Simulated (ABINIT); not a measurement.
# TaN (Fm-3m) in ABINIT: further runs, part 2 of 2

ABINIT 10.8.3 (patched build).

**3. Relaxation of cell and atoms, PBE, target pressure 5 GPa, at which the enthalpy is minimised**

File run.abi:

```
# Pseudopotentials
pp_dirpath "./"
pseudos "Ta.GGA_PBE-JTH.xml, N.GGA_PBE-JTH.xml"

# Structure
acell 3.081573205 3.081573205 3.081573205 Angstrom
rprim
     0.0000000000     0.7071067812     0.7071067812
     0.7071067812     0.0000000000     0.7071067812
     0.7071067812     0.7071067812     0.0000000000
ntypat 2
znucl 73 7
natom 2
typat 1 2
xred
     0.5000000000     0.5000000000     0.5000000000
     0.0000000000     0.0000000000     0.0000000000
chkprim 0
chksymtnons 0
tolsym 1.0e-6

# Plane-wave basis
ecut 707.496042 eV
pawecutdg 48.0
pawxcdev 0

# k points
kptopt 1
ngkpt 10 10 10
nshiftk 1
shiftk 0.0 0.0 0.0

# Exchange and correlation
ixc 11

# Bands and occupations
nband 13
occopt 3
tsmear 0.05 eV

# SCF cycle
nstep 100
tolvrs 1.0e-9

# Output
iomode 3
prtwf 0
prtden 0
prteig 0
prtebands 0

# Relaxation
ionmov 22
ntime 60
tolmxf 0.0005
optcell 2
dilatmx 1.08
ecutsm 0.5
strtarget 3*-1.699465e-04 3*0.0
```

Potentials or basis: JTH PAW PBE v2.0.

On the command line:

```bash
abinit run.abi > log 2>&1
```

run.abo:

```text
.Version 10.8.3 of ABINIT
 Symmetries : space group Fm -3 m (#225); Bravais cF (face-center cubic)
================================================================================
 Values of the parameters that define the memory need of the present run
     intxc =       0    ionmov =      22      iscf =      17    lmnmax =      18
     lnmax =       6     mgfft =      30  mpssoang =       3    mqgrid =    3001
     natom =       2  nloc_mem =       2    nspden =       1   nspinor =       1
    nsppol =       1      nsym =      48    n1xccc =       1    ntypat =       2
    occopt =       3   xclevel =       2
       mpw =        1127          nfft =       27000          nkpt =          47
 PAW method is used; the additional fine FFT grid is defined by:
   mgfftf=        40    nfftf =     64000
================================================================================
================================================================================

--------------------------------------------------------------------------------
------------- Echo of variables that govern the present computation ------------
--------------------------------------------------------------------------------
 -outvars: echo values of preprocessed input variables --------
            acell      5.8233293944E+00  5.8233293944E+00  5.8233293944E+00 Bohr
              amu      1.80947900E+02  1.40067400E+01
          chkprim           0
      chksymtnons           0
          dilatmx      1.08000000E+00
             ecut      2.60000000E+01 Hartree
           ecutsm      5.00000000E-01 Hartree
           ionmov          22
              ixc          11
         kptrlatt       10    0    0      0   10    0      0    0   10
          kptrlen      5.82332939E+01
            natom           2
            nband          13
            ngfft          30      30      30
          ngfftdg          40      40      40
             nkpt          47
            nstep         100
             nsym          48
            ntime          60
           ntypat           2
           occopt           3
          optcell           2
        pawecutdg      4.80000000E+01 Hartree
         pawxcdev           0
           prtden           0
        prtebands           0
           prteig           0
            prtwf           0
            rprim      0.0000000000E+00  7.0710678120E-01  7.0710678120E-01
                       7.0710678120E-01  0.0000000000E+00  7.0710678120E-01
                       7.0710678120E-01  7.0710678120E-01  0.0000000000E+00
          spgroup         225
        strtarget     -1.69946500E-04 -1.69946500E-04 -1.69946500E-04
                       0.00000000E+00  0.00000000E+00  0.00000000E+00
           tolmxf      5.00000000E-04
           tolsym      1.00000000E-06
           tolvrs      1.00000000E-09
           tsmear      1.83746611E-03 Hartree
            typat      1  2
           useylm           1
           xangst      2.1790013100E+00  2.1790013100E+00  2.1790013100E+00
                       0.0000000000E+00  0.0000000000E+00  0.0000000000E+00
            xcart      4.1177157039E+00  4.1177157039E+00  4.1177157039E+00
                       0.0000000000E+00  0.0000000000E+00  0.0000000000E+00
             xred      5.0000000000E-01  5.0000000000E-01  5.0000000000E-01
                       0.0000000000E+00  0.0000000000E+00  0.0000000000E+00
            znucl       73.00000    7.00000

================================================================================

 chkinp: Checking input parameters for consistency.

================================================================================
== DATASET  1 ==================================================================

[... 345 lines left out ...]
 Angles (23,13,12)= [degrees]
  6.00000000000000E+01  6.00000000000000E+01  6.00000000000000E+01
 Lengths [Bohr]
  5.87306676443364E+00  5.87306676443364E+00  5.87306676443364E+00
 Stress tensor in cartesian coordinates (strten) [Ha/bohr^3]
 -1.68590172518190E-04  0.00000000000000E+00  0.00000000000000E+00
  0.00000000000000E+00 -1.68590172518204E-04  0.00000000000000E+00
  0.00000000000000E+00  0.00000000000000E+00 -1.68590172518232E-04
 Total energy (etotal) [Ha]= -6.90632301512871E+01

 Difference of energy with previous step (new-old):
           Absolute (Ha)= 7.03425E-05
           Relative     = 1.01852E-06

 At Broyd/MD step   3, gradients are converged :
  max grad (force/stress) = 1.3563E-04 < tolmxf= 5.0000E-04 ha/bohr (free atoms)

================================================================================

 ----iterations are completed or convergence reached----

 Mean square residual over all n,k,spin=   25.600E-09; max=  13.181E-06
 reduced coordinates (array xred) for    2 atoms
       0.500000000000      0.500000000000      0.500000000000
       0.000000000000      0.000000000000      0.000000000000
 rms dE/dt=  0.0000E+00; max dE/dt=  0.0000E+00; dE/dt below (all hartree)
    1       0.000000000000      0.000000000000      0.000000000000
    2       0.000000000000      0.000000000000      0.000000000000

 cartesian coordinates (angstrom) at end:
    1      2.19761227754493     2.19761227754493     2.19761227754493
    2      0.00000000000000     0.00000000000000     0.00000000000000

 cartesian forces (hartree/bohr) at end:
    1     -0.00000000000000    -0.00000000000000    -0.00000000000000
    2     -0.00000000000000    -0.00000000000000    -0.00000000000000
 frms,max,avg= 0.0000000E+00 0.0000000E+00   0.000E+00  0.000E+00  0.000E+00 h/b

 cartesian forces (eV/Angstrom) at end:
    1     -0.00000000000000    -0.00000000000000    -0.00000000000000
    2     -0.00000000000000    -0.00000000000000    -0.00000000000000
 frms,max,avg= 0.0000000E+00 0.0000000E+00   0.000E+00  0.000E+00  0.000E+00 e/A
 length scales=  5.873066764434  5.873066764434  5.873066764434 bohr
              =  3.107893087742  3.107893087742  3.107893087742 angstroms
 Fermi (or HOMO) energy (hartree) =   0.23133   Average Vxc (hartree)=  -0.49281
 Eigenvalues (hartree) for nkpt=  47  k points:
 kpt#   1, nband= 13, wtk=  0.00100, kpt=  0.0000  0.0000  0.0000 (reduced coord)
  -2.32654   -1.08472   -1.08472   -1.08472   -0.46262    0.08969    0.08969    0.08969
   0.15269    0.15269    0.15269    0.23275    0.23275
      occupation numbers for kpt#   1
   2.00000    2.00000    2.00000    2.00000    2.00000    2.00000    2.00000    2.00000
   2.00000    2.00000    2.00000    0.63030    0.63030
 prteigrs : prtvol=0 or 1, do not print more k-points.

--- !EnergyTerms
iteration_state     : {dtset: 1, itime: 3, icycle: 1, }
comment             : Components of total free energy in Hartree
kinetic             :  1.20783167379173E+01
hartree             :  8.00228047579230E+00
xc                  : -1.09348081424778E+01
Ewald energy        : -6.20730187633507E+01
psp_core            :  1.00530036617730E+01
local_psp           : -1.11120221205502E+01
PAW spherical_terms : -1.50767729707397E+01
internal            : -6.90630211216358E+01
'-kT*entropy'       : -2.10679938315835E-04
total_energy        : -6.90632318015741E+01
total_energy_eV     : -1.87930627594835E+03
...

--- !EnergyTermsDC
iteration_state     : {dtset: 1, itime: 3, icycle: 1, }
comment             : '"Double-counting" decomposition of free energy'
band_energy         : -1.18611416755168E+01
Ewald energy        : -6.20730187633507E+01
psp_core            :  1.00530036617730E+01
xc_dc               : -1.16389339182051E+01
PAW spherical_terms :  6.45707122395083E+00
internal            : -6.90630194713488E+01
'-kT*entropy'       : -2.10679938315835E-04
total_energy_dc     : -6.90632301512871E+01
total_energy_dc_eV  : -1.87930623104175E+03
...

--- !EnergyTermsWithPAWCore
iteration_state     : {dtset: 1, itime: 3, icycle: 1, }
comment             : 'Components of total free energy, including PAW core contributions'
Total energy        : -1.56597397481077E+04
Total energy DC     : -1.56597397464574E+04
Total energy (eV)   : -4.26123226797300E+05
Total energy DC (eV): -4.26123226752393E+05
...

 Cartesian components of stress tensor (hartree/bohr^3)
  sigma(1 1)= -1.68590173E-04  sigma(3 2)=  0.00000000E+00
  sigma(2 2)= -1.68590173E-04  sigma(3 1)=  0.00000000E+00
  sigma(3 3)= -1.68590173E-04  sigma(2 1)=  0.00000000E+00

-Cartesian components of stress tensor (GPa)         [Pressure=  4.9601E+00 GPa]
- sigma(1 1)= -4.96009412E+00  sigma(3 2)=  0.00000000E+00
- sigma(2 2)= -4.96009412E+00  sigma(3 1)=  0.00000000E+00
- sigma(3 3)= -4.96009412E+00  sigma(2 1)=  0.00000000E+00

== END DATASET(S) ==============================================================
================================================================================

 -outvars: echo values of variables after computation  --------
            acell      5.8730667644E+00  5.8730667644E+00  5.8730667644E+00 Bohr
           etotal     -6.9063230151E+01
            fcart     -0.0000000000E+00 -0.0000000000E+00 -0.0000000000E+00
                      -0.0000000000E+00 -0.0000000000E+00 -0.0000000000E+00
            rprim      0.0000000000E+00  7.0710678119E-01  7.0710678119E-01
                       7.0710678119E-01  0.0000000000E+00  7.0710678119E-01
                       7.0710678119E-01  7.0710678119E-01  0.0000000000E+00
           strten     -1.6859017252E-04 -1.6859017252E-04 -1.6859017252E-04
                       0.0000000000E+00  0.0000000000E+00  0.0000000000E+00
           xangst      2.1976122775E+00  2.1976122775E+00  2.1976122775E+00
                       0.0000000000E+00  0.0000000000E+00  0.0000000000E+00
             xred      5.0000000000E-01  5.0000000000E-01  5.0000000000E-01
                       0.0000000000E+00  0.0000000000E+00  0.0000000000E+00
 Calculation completed.
```

Wall time 1.7 min (1 thread of Intel Xeon Platinum 8259CL at 2.50GHz (Skylake/Cascade Lake), shared host); peak memory 0.13 GiB.

Results:

| Property | Result |
| --- | --- |
| Free energy | -1879.3062 eV |
| Relaxed volume | 10.61 Å³/atom |
| Relaxed cell | a = 3.108 Å, b = 3.108 Å, c = 3.108 Å, α = 60.00°, β = 60.00°, γ = 60.00° |
| Space group after relaxing (to 0.05 Å) | Fm-3m (No. 225) |
| Energy change on relaxing (the enthalpy is what falls) | -16.0 meV/atom |
| Ionic steps | 3 |
| Pressure after relaxing | 5.0 GPa |
| Band gap on the k mesh | none (metal or under the smearing width) |
| Valence electrons inside the program's atomic spheres | Ta 10.74; N 2.61 |

The path:
| step | energy change (eV) | largest force (eV/Å) | pressure (GPa) | volume (Å³) |
| --- | --- | --- | --- | --- |
| 1 | 0.0000 | 0.0000 | 14.47 | 20.69 |
| 2 | -0.0339 | 0.0000 | 3.79 | 21.30 |
| 3 | -0.0320 | 0.0000 | 4.96 | 21.23 |

Final structure:
```
Ta N
1.0
     0.00000    2.19761    2.19761
     2.19761    0.00000    2.19761
     2.19761    2.19761    0.00000
Ta N
1 1
Direct
  0.50000 0.50000 0.50000
  0.00000 0.00000 0.00000
```

Levels at points of the mesh, in eV from the Fermi level:
| k point | band 6 | band 7 | band 8 | band 9 | band 10 | band 11 | band 12 | band 13 |
| --- | --- | --- | --- | --- | --- | --- | --- | --- |
| (0.00, 0.00, 0.00) | -3.85 | -3.85 | -3.85 | -2.14 | -2.14 | -2.14 | 0.04 | 0.04 |
| (0.50, 0.00, 0.00) | -10.41 | -7.61 | -7.61 | 1.88 | 1.88 | 1.98 | 3.78 | 7.53 |
| (0.50, 0.50, 0.00) | -6.68 | -5.51 | -4.67 | -4.67 | 2.10 | 3.53 | 3.53 | 4.53 |

Zero-point motion and thermal expansion aren't in these numbers.

**4. Relaxation of cell and atoms, PBE, target pressure 10 GPa, at which the enthalpy is minimised**

Edit run.abi of step 3 so:

```diff
@@ -58,2 +58,2 @@
 ecutsm 0.5
-strtarget 3*-1.699465e-04 3*0.0
+strtarget 3*-3.398931e-04 3*0.0
```

Potentials or basis: JTH PAW PBE v2.0.

On the command line:

```bash
abinit run.abi > log 2>&1
```

run.abo:

```text
.Version 10.8.3 of ABINIT
 Symmetries : space group Fm -3 m (#225); Bravais cF (face-center cubic)
================================================================================
 Values of the parameters that define the memory need of the present run
     intxc =       0    ionmov =      22      iscf =      17    lmnmax =      18
     lnmax =       6     mgfft =      30  mpssoang =       3    mqgrid =    3001
     natom =       2  nloc_mem =       2    nspden =       1   nspinor =       1
    nsppol =       1      nsym =      48    n1xccc =       1    ntypat =       2
    occopt =       3   xclevel =       2
       mpw =        1127          nfft =       27000          nkpt =          47
 PAW method is used; the additional fine FFT grid is defined by:
   mgfftf=        40    nfftf =     64000
================================================================================
================================================================================

--------------------------------------------------------------------------------
------------- Echo of variables that govern the present computation ------------
--------------------------------------------------------------------------------
 -outvars: echo values of preprocessed input variables --------
            acell      5.8233293944E+00  5.8233293944E+00  5.8233293944E+00 Bohr
              amu      1.80947900E+02  1.40067400E+01
          chkprim           0
      chksymtnons           0
          dilatmx      1.08000000E+00
             ecut      2.60000000E+01 Hartree
           ecutsm      5.00000000E-01 Hartree
[... 470 lines left out ...]
PAW spherical_terms :  6.45690744255884E+00
internal            : -6.90625258649852E+01
'-kT*entropy'       : -2.06738443184595E-04
total_energy_dc     : -6.90627326034284E+01
total_energy_dc_eV  : -1.87929269207479E+03
...

--- !EnergyTermsWithPAWCore
iteration_state     : {dtset: 1, itime: 3, icycle: 1, }
comment             : 'Components of total free energy, including PAW core contributions'
Total energy        : -1.56597392496774E+04
Total energy DC     : -1.56597392489096E+04
Total energy (eV)   : -4.26123213234319E+05
Total energy DC (eV): -4.26123213213426E+05
...

 Cartesian components of stress tensor (hartree/bohr^3)
  sigma(1 1)= -3.39523980E-04  sigma(3 2)=  0.00000000E+00
  sigma(2 2)= -3.39523980E-04  sigma(3 1)=  0.00000000E+00
  sigma(3 3)= -3.39523980E-04  sigma(2 1)=  0.00000000E+00

-Cartesian components of stress tensor (GPa)         [Pressure=  9.9891E+00 GPa]
- sigma(1 1)= -9.98914036E+00  sigma(3 2)=  0.00000000E+00
- sigma(2 2)= -9.98914036E+00  sigma(3 1)=  0.00000000E+00
- sigma(3 3)= -9.98914036E+00  sigma(2 1)=  0.00000000E+00

== END DATASET(S) ==============================================================
================================================================================

 -outvars: echo values of variables after computation  --------
            acell      5.8460557978E+00  5.8460557978E+00  5.8460557978E+00 Bohr
           etotal     -6.9062732603E+01
            fcart     -0.0000000000E+00 -0.0000000000E+00 -0.0000000000E+00
                      -0.0000000000E+00 -0.0000000000E+00 -0.0000000000E+00
            rprim      0.0000000000E+00  7.0710678119E-01  7.0710678119E-01
                       7.0710678119E-01  0.0000000000E+00  7.0710678119E-01
                       7.0710678119E-01  7.0710678119E-01  0.0000000000E+00
           strten     -3.3952397973E-04 -3.3952397973E-04 -3.3952397973E-04
                       0.0000000000E+00  0.0000000000E+00  0.0000000000E+00
           xangst      2.1875051846E+00  2.1875051846E+00  2.1875051846E+00
                       0.0000000000E+00  0.0000000000E+00  0.0000000000E+00
             xred      5.0000000000E-01  5.0000000000E-01  5.0000000000E-01
                       0.0000000000E+00  0.0000000000E+00  0.0000000000E+00
 Calculation completed.
```

It took 1.7 min on 1 thread of Intel Xeon Platinum 8259CL at 2.50GHz (Skylake/Cascade Lake), shared host; peak memory 0.13 GiB.

Results:

```
Free energy                                            : -1879.2927 eV
Relaxed volume                                         : 10.47 Å³/atom
Relaxed cell                                           : a = 3.094 Å, b = 3.094 Å, c = 3.094 Å, α = 60.00°, β = 60.00°, γ = 60.00°
Space group after relaxing (to 0.05 Å)                 : Fm-3m (No. 225)
Energy change on relaxing (the enthalpy is what falls) : -9.2 meV/atom
Ionic steps                                            : 3
Pressure after relaxing                                : 10.0 GPa
Band gap on the k mesh                                 : none (metal or under the smearing width)
Valence electrons inside the program's atomic spheres  : Ta 10.78; N 2.59
```

Step by step:
| step | energy change (eV) | largest force (eV/Å) | pressure (GPa) | volume (Å³) |
| --- | --- | --- | --- | --- |
| 1 | 0.0000 | 0.0000 | 14.47 | 20.69 |
| 2 | -0.0209 | 0.0000 | 9.25 | 20.98 |
| 3 | -0.0185 | 0.0000 | 9.99 | 20.94 |

Final structure:
```xyz
2
Lattice="0.0000 2.1875 2.1875 2.1875 0.0000 2.1875 2.1875 2.1875 0.0000" Properties=species:S:1:pos:R:3 pbc="T T T"
Ta    2.1875    2.1875    2.1875
N     0.0000    0.0000    0.0000
```

**5. The runs side by side**

```tsv
cell	gap on the mesh (eV)	pressure (GPa)
relaxed	none	-0.1
relaxed to 5 GPa	none	5.0
relaxed to 10 GPa	none	10.0
```

Alike in all rows: task relaxation of cell and atoms; level PBE; potentials or basis JTH PAW PBE v2.0; no spin polarisation; k mesh 10 × 10 × 10; cutoff (eV) 707; smearing fermi-dirac 0.05 eV.

Absolute energies hang on the potentials; compare differences alone.
